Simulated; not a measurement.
# CsKICl: symmetry broken, then relaxed

Method: DFT LDA, scalar-relativistic, plane waves, PAW. Settings: plane waves to 420 eV, k-mesh 6×6×4 (Γ-centred), Gaussian smearing 0.05 eV. No spin polarisation. Energies are free energies at this smearing, counted from the undisturbed cell; pressure is positive in compression.

The starting cell (relaxed at this level; it needn't be the usual structure):

```yaml
crystal:
  lattice:
    - [4.76224, 0.00000, 0.00000]
    - [0.00000, 4.76224, 0.00000]
    - [0.00000, 0.00000, 7.13377]
  atoms:
    - { symbol: K, position: [0.00000, 0.00000, 0.00000] }
    - { symbol: Cs, position: [0.50000, 0.50000, 0.50000] }
    - { symbol: I, position: [0.50000, 0.50000, 0.00000] }
    - { symbol: Cl, position: [0.00000, 0.00000, 0.50000] }
```

The atoms are displaced (Å, in the unstrained cell):

```csv
atom,ux,uy,uz
K1,-0.004,-0.142,-0.347
Cs2,0.001,0.047,0.116
I3,0.001,0.047,0.116
Cl4,0.001,0.047,0.116
```

The atoms are then relaxed in that fixed cell.

Question: Does the relaxation return to the undisturbed structure?

Answer: No. It ends 8.0 meV/atom below it. The disturbance itself cost 5.9 meV/atom. The final space group reads P4mm (tolerance 0.05 Å) and the volume changes by 0.00 %.

Final structure:

```xyz
4
Lattice="4.7622 0.0000 0.0000 0.0000 4.7622 0.0000 0.0000 0.0000 7.1338" Properties=species:S:1:pos:R:3 pbc="T T T"
K     0.0003    0.0108    6.8519
Cs    2.3807    2.3678    3.5686
I     2.3815    2.3929    0.0130
Cl    4.7619    4.7529    3.8341
```

The relaxation, step by step (energy from the first step):

| step | ΔE (meV/atom) | largest force component (eV/Å) | pressure (GPa) |
| --- | --- | --- | --- |
| 1 | 0.0 | 0.328 | n/a |
| 2 | -11.3 | 0.148 | n/a |
| 3 | -13.8 | 0.028 | n/a |
| 4 | -13.9 | 0.009 | n/a |

Cost: 3 runs of about 2.1 core-minutes in all, on Arm Neoverse V2 (shared hosts).